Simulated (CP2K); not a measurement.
Crystal: TlBr.

```xyz
2
Lattice="4.7264 0.0000 0.0000 2.3632 4.0931 0.0000 2.3632 1.3644 3.8591" Properties=species:S:1:pos:R:3 pbc="T T T"
Tl    0.0000    0.0000    0.0000
Br    4.7264    2.7288    1.9295
```

The cell comes from a database or a generator and needn't be the stable form of this composition.

Base run:

```yaml
Program: CP2K 2026.2
Functional: PBE
Potentials_or_basis: GTH_POTENTIALS Tl GTH-PBE-q13, Br GTH-PBE-q7; DZVP-MOLOPT-SR-GTH basis
Density_cutoff: 6123 eV
k_mesh: 7 × 7 × 7
Occupations: fermi-dirac, width 0.05 eV
Spin: no spin polarisation
```

Its results: band gap on the k mesh 2.44 eV, direct; pressure 1.1 GPa.

Question: The run is repeated on the same cell with these changes: potentials or basis from GTH_POTENTIALS Tl GTH-PBE-q13, Br GTH-PBE-q7; DZVP-MOLOPT-SR-GTH basis to GTH_POTENTIALS Tl GTH-PADE-q13, Br GTH-PADE-q7; DZVP-MOLOPT-SR-GTH basis; potentials from Tl GTH-PBE-q13 of GTH_POTENTIALS, Br GTH-PBE-q7 of GTH_POTENTIALS to Tl GTH-PADE-q13 of GTH_POTENTIALS, Br GTH-PADE-q7 of GTH_POTENTIALS. What comes out?

Answer: Band gap on the k mesh 2.55 eV, direct; pressure 0.8 GPa.

Caveats: spin-orbit coupling is left out, which as a rule narrows the gap of such compounds by several tenths of an eV; an odd mesh through Γ misses points on the zone boundary, where band edges often lie; the basis of atomic orbitals isn't converged, which shifts pressures, moduli and gaps; the potentials were made for another functional, which shifts forces and pressure (some runs).

Of two timed runs behind this (PBE single point; inputs of 2 atoms), the shorter needed 19 s of wall time and the longer 20 s, on one thread of Arm Neoverse V1. Launch command: `OMP_NUM_THREADS=1 cp2k.psmp -i tlbr_scf.inp -o tlbr_scf.out`. The hosts were shared with other jobs, which can slow a run.
